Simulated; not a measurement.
# HfSiPt: from the start to rest, part 2 of 2

The start is HfSiPt, a database entry, slightly rescaled. Where does it settle when we relax cell and atoms, and what is it like there?

DFT, r2SCAN, no spin polarisation, plane waves, PAW. Relaxing cell and atoms. The steps go on from the part before.

## (6) Real-space fields

Maps in the plane spanned by a and c at height 0.750 along b (axes of the input's cell), one cell: a runs left to right (20 points from zero), c bottom to top (23 points), 90° apart. Near the nuclei they are pseudo-fields.

Valence density. Ten steps from '0' (0.05 e/Å³) to '9' (31.50 e/Å³), finer at the low end (step k begins (100^(k/10) - 1)/99 of the way up):
```
21001234321000011112
54101111110000000145
86310011100000001368
98410000111000001489
97310001244210001379
64100002677620000246
21000014799741000012
00000014799741000000
00000002577521011111
10000001233210112221
11001111111001134553
21111111110001246775
31110011110001257776
21110001110001246775
21110011100000134553
11111111100000122221
00111111100001111111
00011122111011111110
00001234321111001110
00011466642111000110
00012577753111001111
00012577752111111111
00011366642111111111
```

ELF. Ten even steps from '0' (0.07) to '9' (0.84):
```
10023235432222343112
85113323332111210058
99402433311001100499
99601331000000100699
99401200366300110599
96101103899830110168
21001006999960131002
00011005999950243210
21111102899820333333
21122310255201322333
22234564210013335664
33454579853223357776
33641159985333367777
34731527985323357876
35741226863123335654
35763357642124433333
33567876532246776433
22356543333466667754
21243334433575113675
42233477753573252787
53333677763474123898
53333677763355236997
10233477752234567752
```

Atoms within 0.2 Å of the plane, in fractions of a and c: Si at (0.74, 0.12), Si at (0.24, 0.38), Hf at (0.47, 0.68), Hf at (0.97, 0.82), Pt at (0.35, 0.07), Pt at (0.85, 0.43).

Scans along the contacts give these minima of the density:

| contact | length (Å) | minimum at (fraction) | density (e/Å³) | ELF |
| --- | --- | --- | --- | --- |
| Si1–Pt11 | 2.469 | none clear | – | – |
| Si1–Hf7 | 2.735 | none clear | – | – |
| Pt9–Pt12 | 2.896 | 0.50 | 0.317 | 0.26 |
| Hf5–Pt12 | 2.964 | 0.45 | 0.266 | 0.21 |

## (7) Results

What follows sums up all 2 parts.

| quantity | value |
| --- | --- |
| moves | 4 |
| energy gained | 2.0 meV/atom |
| largest move | 0.03 Å (Si) |
| space group (0.01 Å), before / after | Pnma / Pnma |
| cell | a = 6.564 Å, b = 3.887 Å, c = 7.526 Å, α = 90.00°, β = 90.00°, γ = 90.00° |
| volume | 16.00 Å³/atom (+0.8 %) |
| pressure at the end | 0.00 GPa |
| formation energy (elements from separate runs) | -1.16 eV/atom |
| character | not settled: levels touch at the Fermi level |
| Bader charges | Si -0.14, Hf +1.68, Pt -1.54 e |

The volume grew by 0.8 %, and the largest move of an atom is 0.03 Å apart from the change of the cell; the energy fell by 2.0 meV per atom. With 8 symmetry operations imposed, the end may be a saddle point towards distortions that break them. Counted by bands, filled and empty levels lie 0.00 eV apart on this mesh, so the states at the Fermi level come from bands that touch or from narrow, localised levels; whether the cell conducts is not settled here. Against the elements' reference phases (Si diamond, Hf hcp, Pt fcc; separate runs with the same functional) the formation energy is -1.16 eV per atom, which says nothing yet of rival compounds. By Bader's partition Hf gives up most (+1.68 e) and Pt takes most (-1.54 e).

Time and hardware: the run behind this (12 atoms in its input) took 5.6 min (wall time) on 2 threads of Intel Xeon Platinum 8259CL (Skylake/Cascade Lake), with a peak memory of 1.4 GiB. The command was `dft run input.yaml --threads 2 --pin off --max-ram 3584MiB --backend cpu --events-out ev --progress --plain --runs-dir out`. The host was shared with other jobs. The program was a development build.
